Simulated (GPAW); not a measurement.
Runs of GPAW 26.7.0 on Sb. The typed cell holds 1 atom: a = 3.459 Å, b = 3.554 Å, c = 3.342 Å, α = 58.62°, β = 55.56°, γ = 54.87°. This isn't the form of Sb at room conditions, which is rhombohedral.

| task | level | potentials or basis | cell | k mesh | maxiter | band path | band points | optimizer | fmax | other keys | gap on the mesh (eV) | pressure (GPa) |
| --- | --- | --- | --- | --- | --- | --- | --- | --- | --- | --- | --- | --- |
| band structure | SOGGA | PAW data sets generated in the run's folder for this functional, pw | cell sheared at random, sigma 0.03, atoms nudged by 0.01 Å | 10 × 10 × 10 | 150 | XGY,LGZ,NGM,RG | 80 | - | - | - | - | (a) |
| relaxation of cell and atoms | PBE+D3(BJ)+ATM | GPAW PAW data sets (gpaw-data 1.2.1), pw | relaxed to 5 GPa from: cell sheared at random, sigma 0.03, atoms nudged by 0.01 Å | 9 × 8 × 9 | 75 | - | - | BFGS | 0.02 eV/Å | several, not listed | none | 5.0 |
| single point | MS2 | GPAW PAW data sets (gpaw-data 1.2.1), pw | cell sheared at random, sigma 0.03, atoms nudged by 0.01 Å | 10 × 10 × 10 | 150 | - | - | - | - | - | none | -1.5 |
| single point | PBE | GPAW PAW data sets (gpaw-data 1.2.1), pw | cell sheared at random, sigma 0.03, atoms nudged by 0.01 Å | 10 × 10 × 10 | 150 | - | - | - | - | - | none | 2.4 |

Alike in all rows: no spin polarisation; cutoff (eV) 600; smearing fermi-dirac 0.05 eV.

Q: Estimate the missing entries.

A: (a) -0.8.

Caveats: spin-orbit coupling is left out, which moves the levels of the heavy elements (some runs); the real-space grid changes only in steps as the cell moves (some runs); pairwise dispersion overbinds metals, which lowers pressure and volume (some runs); the PAW data sets were made with another functional, which shifts forces and pressure a little (some runs).

A k mesh can miss the band edges, and the runs leave out spin-orbit coupling on Sb.

A gap of «none» marks a metal or a gap under the smearing width.

Cost: 4 timed runs behind this took 1.9 to 24 min of wall time each, on one thread of Intel Xeon Platinum 8259CL (Skylake/Cascade Lake) or Intel Xeon Platinum 8375C (Ice Lake). For example: PBE single point, 1.9 min; SOGGA band structure, 2.2 min; MS2 single point, 8.5 min. The times give a sense of scale, and aren't a controlled comparison. The hosts were shared with other jobs, which can slow a run.
